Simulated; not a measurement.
**Zr2SN2 (P-3m1), an elastic constant from a strain scan**

These are results of DFT PBE, scalar-relativistic, plane waves, PAW, not measurements. Cutoff 420 eV, Γ-centred 9×9×4 k-points, Gaussian smearing of 0.05 eV. No spin polarisation. Energies are free energies at this smearing, counted from the undisturbed cell; pressure is positive in compression.

The starting cell (as given, not relaxed at this level; it stands at -0.6 GPa, and it needn't be the usual structure):

```yaml
crystal:
  lattice:
    - [3.60500, 0.00000, 0.00000]
    - [-1.80250, 3.12202, 0.00000]
    - [0.00000, 0.00000, 6.41200]
  atoms:
    - { symbol: Zr, position: [0.66667, 0.33333, 0.27930] }
    - { symbol: Zr, position: [0.33333, 0.66667, 0.72070] }
    - { symbol: S, position: [0.00000, 0.00000, 0.00000] }
    - { symbol: N, position: [0.66667, 0.33333, 0.62870] }
    - { symbol: N, position: [0.33333, 0.66667, 0.37130] }
```

The cell is strained by ε times the Voigt pattern (0, 0, 1, 0, 0, 0) (xx, yy, zz, yz, xz, xy; engineering shear) with fractional coordinates fixed. The cell holds 5 atoms in V0 = 72.17 Å³. The stress column is τ = (1/V0) dE/dε, got from the stress tensor σ (compression positive) at each point as −det(1 + εP) σ : P(1 + εP)⁻¹, with P the pattern as a tensor.

| ε | ΔE (meV/atom) | τ (GPa) |
| --- | --- | --- |
| -0.1000 | 144.073 | -36.223 |
| -0.0750 | 75.976 | -24.619 |
| -0.0500 | 31.767 | -14.929 |
| -0.0250 | 7.519 | -6.830 |
| 0.0000 | 0.000 | -0.060 |
| 0.0250 | 6.425 | 5.594 |
| 0.0500 | 24.496 | 10.307 |
| 0.0750 | 52.255 | 14.228 |
| 0.1000 | ? | ? |

Task: Which combination of elastic constants does this scan measure, and how large is it?

Result: For small ε, τ = τ0 + Kε with K = pᵀCp, which for this pattern is C33 in the Cartesian frame shown. The parabola through τ at ε = -0.0250, 0 and 0.0250 has slope K = 248 GPa at zero. The energies per cell, E = NΔE, of the same two points give K = 2[E(ε₊)/ε₊ − E(ε₋)/ε₋]/[(ε₊ − ε₋)V0] = 248 GPa, in agreement. These are clamped-ion values.

Task: Predict the withheld row at ε = 0.1000 from the harmonic law, and compare.

Result: ΔE = V0(τ0 ε + Kε²/2)/N = 111.382 meV/atom and τ = 24.79 GPa. The calculation gives 88.089 meV/atom and 17.49 GPa: the energy lies 21 % below the harmonic value, as bonds soften when stretched.

Forces appear on the atoms along this scan, and letting them relax would lower the energy and soften the response.

Run times: 9 of the runs behind this (PBE single point; inputs of 5 atoms) needed 4.5 to 5.9 s of wall time each (median 5.2 s), on one thread (processor not recorded). The program was a development build.
